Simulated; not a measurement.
Runs of the program on LaS. Symmetry: Fm-3m, No. 225, cubic system. The conventional cell has a = 5.854 Å, b = 5.854 Å, c = 5.854 Å, α = 90.00°, β = 90.00°, γ = 90.00°. Around La (site symmetry m-3m) lie 6 S at 2.93 Å. Around S (site symmetry m-3m) lie 6 La at 2.93 Å.

| task | level | potentials or basis | cell | k mesh | cutoff (eV) | smearing | basis error allowed | mesh quality | gap on the mesh (eV) | pressure (GPa) | relaxed volume (Å³/atom) |
| --- | --- | --- | --- | --- | --- | --- | --- | --- | --- | --- | --- |
| single point | PBE | all-electron LAPW, scalar-relativistic | as given | 5 × 5 × 5 | 155 | fermi-dirac 0.06 eV | 0.002 eV/atom | coarse | none | 1.2 | - |
| relaxation of cell and atoms | BLYP+D3(BJ) | all-electron LAPW, scalar-relativistic | relaxed | 8 × 8 × 8 | - | fermi-dirac 0.05 eV | 0.001 eV/atom | not flagged | - | 0.0 | (b) |
| elastic constants | PBEsol | all-electron LAPW, scalar-relativistic | as given | 6 × 6 × 6 | 178 | fermi-dirac 0.05 eV | 0.001 eV/atom | coarse | none | -2.2 | - |
| single point | PBEsol | all-electron PAW datasets made for the crystal | as given | 6 × 6 × 6 | 280 | fermi-dirac 0.05 eV | - | coarse | none | -2.2 | - |
| relaxation of cell and atoms | revPBE+D3(BJ) | all-electron LAPW, scalar-relativistic | relaxed | 8 × 8 × 8 | - | fermi-dirac 0.05 eV | 0.001 eV/atom | not flagged | - | 0.0 | (a) |
| relaxation of cell and atoms | PBE+D3(BJ) | all-electron LAPW, scalar-relativistic | relaxed | 8 × 8 × 8 | - | fermi-dirac 0.05 eV | 0.001 eV/atom | not flagged | - | 0.0 | 24.64 |
| single point | HSE06 | all-electron PAW datasets made for the crystal | as given | 6 × 6 × 6 | 310 | fermi-dirac 0.05 eV | - | coarse | none | 0.1 | - |

Alike in all rows: no spin polarisation.

Q: Fill in the values left out.

A: (a) 24.33; (b) 24.88.

Caveats: some runs use coarse meshes; the k mesh is thin for a metal, which can move the energy by tens of meV per atom (some runs); a metal's response needs a denser mesh (some runs); elastic constants of metals need much finer meshes, so these are rough (some runs); the program warned that the printed levels may be off, so bands, gaps and densities of states are rough (some runs).

A k mesh can miss the band edges, and the runs leave out spin-orbit coupling on La.

A gap of «none» marks a metal or a gap under the smearing width.

The runs don't all hold the same shells in valence.

Wall time of the runs with 2 atoms in the input: PBE single point, 1.3 s; PBEsol single point, 1.6 s; BLYP+D3(BJ) cell relaxation, 8.1 s; PBE+D3(BJ) cell relaxation, 9.4 s; revPBE+D3(BJ) cell relaxation, 10 s; PBEsol elastic-constant run, 16 s; HSE06 single point, 69 s. They ran on 2 threads of Arm Neoverse V1 or Intel Xeon 6975P-C (Granite Rapids). Launch command of the longest: `dft run input.yaml --threads 2 --pin off --max-ram 8192MiB --backend cpu --events-out ev --progress --plain --runs-dir out`. Each time covers all that its run computed. The hosts were shared, so the times are rough. The program was a development build.
